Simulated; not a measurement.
**LaMg (Pm-3m): several responses side by side**

The conventional cell has a = 3.913 Å, b = 3.913 Å, c = 3.913 Å, α = 90.00°, β = 90.00°, γ = 90.00°. La (atom 1) has 8 Mg at 3.39 Å as nearest neighbours. Around Mg (atom 2) lie 8 La at 3.39 Å.

The program runs use the cell relaxed by PAW under their functional.

**Question.** What do its conduction electrons give? (PBEsol, all-electron LAPW, scalar-relativistic; a = 3.913 Å; k mesh 8×8×8, fine mesh 16×16×16, Fermi-Dirac smearing of 0.080 eV, basis error target 1 meV/atom)

**Answer.** Fermi-surface sums: N(E_F) = 1.08 states/eV/atom, ħω_p (r.m.s. of x, y, z) = 3.9 eV, Fermi speed = 0.36×10⁶ m/s.

**Question.** How stiff is it? (PBEsol, all-electron LAPW, scalar-relativistic; a = 3.909 Å; k mesh 10×10×10, strains of ±0.003, Fermi-Dirac smearing of 0.080 eV, basis error target 1 meV/atom)

**Answer.** Elastic moduli (Hill averages, relaxed ions; θ_D from sound speeds over directions): B = 36.4 GPa, G = 22.0 GPa, C11 = 48.5 GPa, C44 = 39.4 GPa, ν = 0.248, θ_D = 225 K.

**Question.** How does it vibrate? (PBEsol, all-electron LAPW, scalar-relativistic; a = 3.911 Å; k mesh 10×10×10, Fermi-Dirac smearing of 0.100 eV, basis error target 1 meV/atom; q mesh 2×2×2)

**Answer.** Harmonic phonons by finite displacements (negative means unstable): highest mode = 203 cm⁻¹, lowest at X = 81.4 cm⁻¹, lowest at M = 35.1 cm⁻¹, lowest at R = 114 cm⁻¹, highest at Γ = 203 cm⁻¹.

Keep in mind: these sums move with the mesh, by several per cent and more for small sheets (Fermi surface); responses of metals move with mesh and smearing (moduli, phonons).

Wall time of the runs, where recorded: PBEsol elastic-constant run (2 atoms), 95 s on one thread of Arm Neoverse V2; PBEsol band structure (2 atoms), 97 s on one thread of Arm Neoverse V2; PBEsol phonon run, 14 min on one thread of Arm Neoverse V1. Launch command of the longest: `dft run input.yaml --threads 1 --pin off --max-ram 3072MiB --backend cpu --events-out ev --progress --plain --runs-dir out`. The times give a sense of scale, and aren't a controlled comparison. The hosts were shared with other jobs. The program was a development build.
